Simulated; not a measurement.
# Point defect: Li on a Mg site in MgO

These are results of an electronic-structure code, DFT PBE, scalar-relativistic, plane waves, PAW, not measurements. Run with 420 eV cutoff, 2×2×2 k-mesh, shifted by half a step, Gaussian smearing of 0.01 eV, collinear spin in charge 0 alone.

Host crystal, relaxed:

```cif
data_structure
_symmetry_space_group_name_H-M 'P 1'
_symmetry_Int_Tables_number 1
_cell_length_a 3.0077
_cell_length_b 3.0077
_cell_length_c 3.0077
_cell_angle_alpha 60.000
_cell_angle_beta 60.000
_cell_angle_gamma 60.000
_cell_volume 19.24
loop_
_atom_site_label
_atom_site_type_symbol
_atom_site_fract_x
_atom_site_fract_y
_atom_site_fract_z
_atom_site_occupancy
Mg1 Mg 0.00000 0.00000 0.00000 1
O1 O 0.50000 0.50000 0.50000 1
```

Supercell of 32 atoms, rows in host cell vectors: -1 3 -1; -1 -1 -1; -1 -1 3. Atoms relax at the host's cell from a start displaced at random by 0.06 Å near the defect, so other minima may exist. The cell is small, so energies carry finite-size errors of tenths of an eV. The host's Kohn–Sham gap is 4.46 eV. Atoms are taken from and returned to the elements' standard states. Charged cells are corrected for image charges with the computed static dielectric tensor (mean 11.2) and aligned with the host's potential at far atoms (alignment terms reach 0.27 eV; the program doubts the alignment in some charges, where it is up to 0.27 eV). No band-filling term is added, and the Fermi level counts from the host's valence band top.

Defect: Li on a Mg site set at (0.000, 0.000, 0.000) of the host cell. Before relaxation its nearest neighbours are 6 O at 2.13 Å.

```tsv
charge	E_f at the valence band top (eV)	over the neutral state (eV)	moment (μB)	largest move (Å)	atoms near the site
0	3.38	0.00	1.00	0.05	6 O at 2.17 Å
-1	3.42	0.04	0.00	0.05	3 O at 2.17 Å, 3 O at 2.18 Å
```

Among the charges computed the stable one is 0 at the valence band top, changing to -1 at 0.04 eV. In charge 0 the cell has partly filled bands: a level of the defect may be part filled, the carrier may sit in the host's bands, or levels may cross between the k points, so transitions that involve it are doubtful. Without the alignment that the program doubts, the level (0/-1) would lie at -0.23 eV, outside the gap, so these runs don't decide whether the defect changes charge there.

Cost: 3 runs of about 19 core-minutes in all, on AMD EPYC (Zen 3) (shared hosts).